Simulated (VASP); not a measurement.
# SnS₂: how does this run end? (response to an epitaxial strain)

SnS₂, P-3m1 (no. 164), 3 atoms in the cell. PBE with D3(BJ), relaxations at fixed in-plane lattice; PAW potentials Sn_d, S (PBE set).

INCAR:
```
PREC = Accurate
ENCUT = 350
EDIFF = 1E-8
ISMEAR = 0
SIGMA = 0.05
LREAL = False
LASPH = True
NELM = 100
ALGO = Normal
LWAVE = False
LCHARG = False
GGA = PE
IVDW = 12
IBRION = 2
NSW = 60
ISIF = 3
EDIFFG = -0.002
POTIM = 0.5
KPAR = 4
```

KPOINTS:
```
Automatic mesh
0
Gamma
  5 5 3
  0 0 0
```

POSCAR.step1:
```
SnS2
1.0
    3.6390000000      0.0000000000      0.0000000000
   -1.8195000000      3.1514664400      0.0000000000
    0.0000000000      0.0000000000      5.8680000000
Sn S
1 2
Direct
    0.0000000000      0.0000000000      0.0000000000
    0.6666666700      0.3333333300      0.7500000000
    0.3333333300      0.6666666700      0.2500000000
```

POSCAR.step2:
```
SnS2
1.0
    3.6691599023      0.0000000000      0.0000000000
   -1.8345799511      3.1775856814      0.0000000000
    0.0000000000      0.0000000000      5.7965572043
Sn S
1 2
Direct
    0.0000000000      0.0000000000      0.0000000000
    0.6666666700      0.3333333300      0.7455782200
    0.3333333300      0.6666666700      0.2544217800
```

POSCAR.step4:
```
SnS2
1.0
    3.5957767042      0.0000000000      0.0000000000
   -1.7978883521      3.1140339678      0.0000000000
    0.0000000000      0.0000000000      5.7965572043
Sn S
1 2
Direct
    0.0000000000      0.0000000000      0.0000000000
    0.6666666700      0.3333333300      0.7455782200
    0.3333333300      0.6666666700      0.2544217800
```

POSCAR.step6:
```
SnS2
1.0
    3.6324683032      0.0000000000      0.0000000000
   -1.8162341516      3.1458098246      0.0000000000
    0.0000000000      0.0000000000      5.7965572043
Sn S
1 2
Direct
    0.0000000000      0.0000000000      0.0000000000
    0.6666666700      0.3333333300      0.7455782200
    0.3333333300      0.6666666700      0.2544217800
```

POSCAR.step8:
```
SnS2
1.0
    3.7058515013      0.0000000000      0.0000000000
   -1.8529257506      3.2093615382      0.0000000000
    0.0000000000      0.0000000000      5.7965572043
Sn S
1 2
Direct
    0.0000000000      0.0000000000      0.0000000000
    0.6666666700      0.3333333300      0.7455782200
    0.3333333300      0.6666666700      0.2544217800
```

POSCAR.step10:
```
SnS2
1.0
    3.7425431003      0.0000000000      0.0000000000
   -1.8712715502      3.2411373951      0.0000000000
    0.0000000000      0.0000000000      5.7965572043
Sn S
1 2
Direct
    0.0000000000      0.0000000000      0.0000000000
    0.6666666700      0.3333333300      0.7455782200
    0.3333333300      0.6666666700      0.2544217800
```

Commands (each step's output is kept before the next begins):
```
cat potpaw_PBE.64/Sn_d/POTCAR potpaw_PBE.64/S/POTCAR > POTCAR
cp POSCAR.step1 POSCAR
mpirun -np 4 vasp_std > vasp.out
# POSCAR: the relaxed cell with a and b scaled by 1
cp POSCAR.step2 POSCAR
mpirun -np 4 vasp_std > vasp.out
cp CONTCAR POSCAR
mpirun -np 4 vasp_std > vasp.out
# POSCAR: the relaxed cell with a and b scaled by 0.98
cp POSCAR.step4 POSCAR
mpirun -np 4 vasp_std > vasp.out
cp CONTCAR POSCAR
mpirun -np 4 vasp_std > vasp.out
# POSCAR: the relaxed cell with a and b scaled by 0.99
cp POSCAR.step6 POSCAR
mpirun -np 4 vasp_std > vasp.out
cp CONTCAR POSCAR
mpirun -np 4 vasp_std > vasp.out
# POSCAR: the relaxed cell with a and b scaled by 1.01
cp POSCAR.step8 POSCAR
mpirun -np 4 vasp_std > vasp.out
cp CONTCAR POSCAR
mpirun -np 4 vasp_std > vasp.out
# POSCAR: the relaxed cell with a and b scaled by 1.02
cp POSCAR.step10 POSCAR
mpirun -np 4 vasp_std > vasp.out
cp CONTCAR POSCAR
mpirun -np 4 vasp_std > vasp.out
```

## Answer

The run ends normally, but its results are wrong: biaxial modulus -0.07 in place of 149.4 GPa; D ln c / d ln a, c relaxed at each in-plane lattice 0.003 in place of -0.856 d ln c / d ln a.

Cause: the whole cell relaxes, so the strain is gone. LATTICE_CONSTRAINTS holds the strained directions. Without it the plane relaxes along with the rest.

Changes that mend it:
```
(steps 2 and 3 and 4 and 5 and 6 and 7 and 8 and 9 and 10 and 11)
+ LATTICE_CONSTRAINTS = .FALSE. .FALSE. .TRUE.
```

The working inputs serve as the yardstick here. Their own meshes and cutoffs needn't be converged.

Timing: 3 timed runs behind this took 2.4 to 62 min of wall time each, on 4 MPI ranks of AMD EPYC 9R45 (Zen 5). Of these: PBE+D3(BJ) relaxation, 62 min. The hosts were shared with other jobs.
